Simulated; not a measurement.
# GdSe: the effect of starting spin order

Crystal: GdSe.

```xyz
2
Lattice="0.0000 2.8855 2.8855 2.8855 0.0000 2.8855 2.8855 2.8855 0.0000" Properties=species:S:1:pos:R:3 pbc="T T T"
Gd    0.0000    0.0000    0.0000
Se    2.8855    2.8855    2.8855
```

Alike in all runs:

```yaml
Program: an electronic-structure code
Task: single point
Functional: PBE
Potentials_or_basis: built-in PAW
Cutoff: "420 eV (not typed: the program's choice for these potentials)"
k_mesh: 8 × 8 × 8
Occupations: fermi-dirac, width 0.05 eV
```

Q: One run gave: energy over the lowest run 3573.1 meV/atom; pressure 2.9 GPa; final net moment 0.00 μB; final largest site moment 0.00 μB. Which starting spin order did it use?
A. spin off
B. random
C. fm

A: A.

| starting spin order | spin | starting moments | energy over the lowest run (meV/atom) | pressure (GPa) | final net moment (μB) | final largest site moment (μB) |
| --- | --- | --- | --- | --- | --- | --- |
| spin off | no spin polarisation | - | 3573.1 | 2.9 | 0.00 | 0.00 |
| fm | collinear spin, ferromagnetic start | [7.0, 0.0] μB | 0.0 | 3.3 | 6.75 | 6.75 |
| random | collinear spin, random start | [8.37, 0.0] μB | 0.0 | 3.3 | 6.75 | 6.75 |

Caveats: a cell with one magnetic atom can't hold antiferromagnetic order, which such compounds often take (some runs).

Run times: 3 timed runs behind this (PBE single point; inputs of 2 atoms) took 1.4 to 4 s of wall time each, on 2 threads of Arm Neoverse V1. Launch command: `dft run input.yaml --threads 2 --pin off --max-ram 5632MiB --backend cpu --events-out ev --progress --plain --runs-dir out`. The hosts were shared, so the times are rough. The program was a development build.
